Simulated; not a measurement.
MnSe: a sweep of one setting

```xyz
2
Lattice="0.0000 2.7240 2.7240 2.7240 0.0000 2.7240 2.7240 2.7240 0.0000" Properties=species:S:1:pos:R:3 pbc="T T T"
Mn    0.0000    0.0000    0.0000
Se    2.7240    2.7240    2.7240
```

Atom numbers follow the list: Mn1, Se2.

The cell is COD entry 9008676, as deposited and not checked against the literature; nothing was relaxed. It is an old determination, and later ones may differ.

Other magnetic orders may lie lower; this is the state that the run reached.

All numbers below come from an electronic-structure code, DFT, PBE, all-electron LAPW, scalar-relativistic.

Numerical set-up: a Γ-centred 10×10×10 k mesh, Fermi–Dirac smearing of 0.05 eV, basis error target 0.25 meV/atom, spin-polarised from start moments Mn1 4 μB. One setting is then changed at a time.

| k mesh | free energy less the base's (meV/atom) | P (GPa) | moment (μB) | cutoff chosen (eV) |
| --- | --- | --- | --- | --- |
| 10×10×10 (base) | 0.0 | -1.39 | 4.746 | 274 |
| 3×3×3 | 106 | -1.93 | ? | 274 |
| 5×5×5 | -0.4 | -2.86 | 4.579 | 274 |
| 8×8×8 | -3.2 | -1.92 | 4.691 | 274 |
| 14×14×14 | 1.5 | -1.62 | ? | 274 |

(1) Give the missing entry: row "14×14×14", column "moment (μB)".

(2) What belongs in the row "3×3×3", column "moment (μB)"?

## Answers

(1) 4.718.

(2) 4.552.

Time and hardware: 5 timed runs behind this (inputs of 2 atoms) took 6.2 to 61 s of wall time each (median 21 s), on one thread (processor not recorded). The program was a development build.
